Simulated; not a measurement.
## Band structure of InTe

```
In Te
1.0
     3.61000    0.00000    0.00000
     0.00000    3.61000    0.00000
     0.00000    0.00000    3.61000
In Te
1 1
Direct
  0.00000 0.00000 0.00000
  0.50000 0.50000 0.50000
```

Atom numbers follow the list: In1, Te2.

Conventional cell: a = 3.610 Å, b = 3.610 Å, c = 3.610 Å, α = 90.00°, β = 90.00°, γ = 90.00°. In (atom 1) has 8 Te at 3.13 Å as nearest neighbours. Te (atom 2) is surrounded by 8 In at 3.13 Å.

The cell comes from COD entry 1537671, which wasn't checked; take it as a given geometry.

No spin–orbit coupling, which matters for the heavy atoms here.

The calculation used DFT, LDA, all-electron LAPW, scalar-relativistic.

Settings: a Γ-centred 10×10×10 k mesh, Fermi–Dirac smearing of 0.05 eV, basis error target 1 meV/atom, no spin polarisation.

Points in fractions of the reciprocal vectors of this cell: Γ (0, 0, 0), X (0, 0.5, 0), M (0.5, 0.5, 0), R (0.5, 0.5, 0.5). The path joins them by straight lines in the order Γ–X–M–Γ–R–X–R–M; legs that retrace an earlier one aren't tabulated. Energies are in eV from the Fermi level.

Question: Is there a gap?

Answer: none: with an odd electron count and no spin polarisation the bands can't all be full, a metal in this set-up (spin order or a larger cell could open a gap).

Question: List the levels between -14 and -1 eV at the symmetry points.

Answer: 
Γ: -13.64, -2.65, -1.72 (×3)
X: -12.14, -8.16
M: -10.56, -5.64 (×2), -4.55
R: -10.03, -3.30 (×3), -2.24

Cost: the run behind this (2 atoms in its input) needed 25 s on one thread of Arm Neoverse V2, with a peak memory of 0.36 GiB. The command was `dft run input.yaml --threads 1 --pin off --max-ram 3072MiB --backend cpu --events-out ev --progress --plain --runs-dir out`. The host was shared, and the program was a development build.
